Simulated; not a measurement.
ScRe₂: competing structures

These are results of DFT PBE, scalar-relativistic, plane waves, PAW, not measurements. Settings: cutoff 420 eV, Γ-centred meshes no coarser than 0.19 Å⁻¹ for metals and 0.3 Å⁻¹ for insulators (2π included), Gaussian smearing.

All energies are static (0 K, no zero-point motion). The comparison covers the computed candidates alone. The k mesh leaves about 4 meV/atom of noise in metals. Spin–orbit coupling is left out. No run is spin-polarised.

| # | started from | space group | atoms | V (Å³/atom) | ΔE (meV/atom) | gap on mesh (eV) |
| --- | --- | --- | --- | --- | --- | --- |
| 1 | database cell | P6_3/mmc (No. 194) | 12 | 17.4 | 0 | 0.00 |
| 2 | marcasite type, changed | Pnnm (No. 58) | 6 | 16.2 | 564 | 0.00 |
| 3 | sites of a reported ThCu2 cell | P6/mmm (No. 191) | 3 | 17.2 | 612 | 0.00 |
| 4 | AlB2 type | P6/mmm (No. 191) | 3 | 20.0 | 739 | 0.00 |
| 5 | fluorite type | Fm-3m (No. 225) | 3 | 18.9 | 1910 | 0.00 |

The lowest structure: Space group P6_3/mmc (No. 194), hexagonal, a = 5.289 Å, c = 8.594 Å. Sc has 12 Re at 3.06–3.10 Å and 4 Sc at 3.23 Å; around Re on Wyckoff site a (2 atoms of the primitive cell) lie 6 Re at 2.66 Å and 6 Sc at 3.10 Å; around Re on Wyckoff site h (6 atoms of the primitive cell) lie 6 Re at 2.56–2.73 Å and 6 Sc at 3.06–3.10 Å. Its energy against the elements is -0.34 eV/atom. Energies over the elements count from the lowest elemental structures computed at the same level, with no empirical corrections.

Space group P6_3/mmc (No. 194). a = 5.289 Å, b = 5.289 Å, c = 8.594 Å, α = 90.00°, β = 90.00°, γ = 120.00°
```
atom  site  symmetry       x       y       z
  Sc    4f       3m.  0.3333  0.6667  0.0621
  Re    2a      -3m.  0.0000  0.0000  0.0000
  Re    6h       mm2  0.8283  0.6565  0.2500
```

The second: Space group Pnnm (No. 58), orthorhombic, a = 2.729 Å, b = 7.868 Å, c = 4.537 Å. Around Sc lie 6 Re at 2.69–2.78 Å, 2 Sc at 2.73 Å, 4 Re at 3.13 Å and 2 Re at 3.55 Å; Re has 3 Re at 2.65–2.73 Å, 3 Sc at 2.69–2.78 Å, 4 Re at 2.99 Å, 2 Sc at 3.13 Å and 1 Re at 3.20 Å (next Sc at 3.55 Å).

Run times: 9 of the runs behind this (inputs of 2 to 12 atoms) took 8.8 s to 5.2 min of wall time each (median 57 s), on 1 to 4 threads of various AMD EPYC and Arm Neoverse processors (where recorded). Launch command of the longest: `dft run input.yaml --threads 1 --pin off --max-ram 2560MiB --backend cpu --events-out ev --progress --plain --runs-dir out`. Some hosts were shared, so the times are rough. The program was a development build.
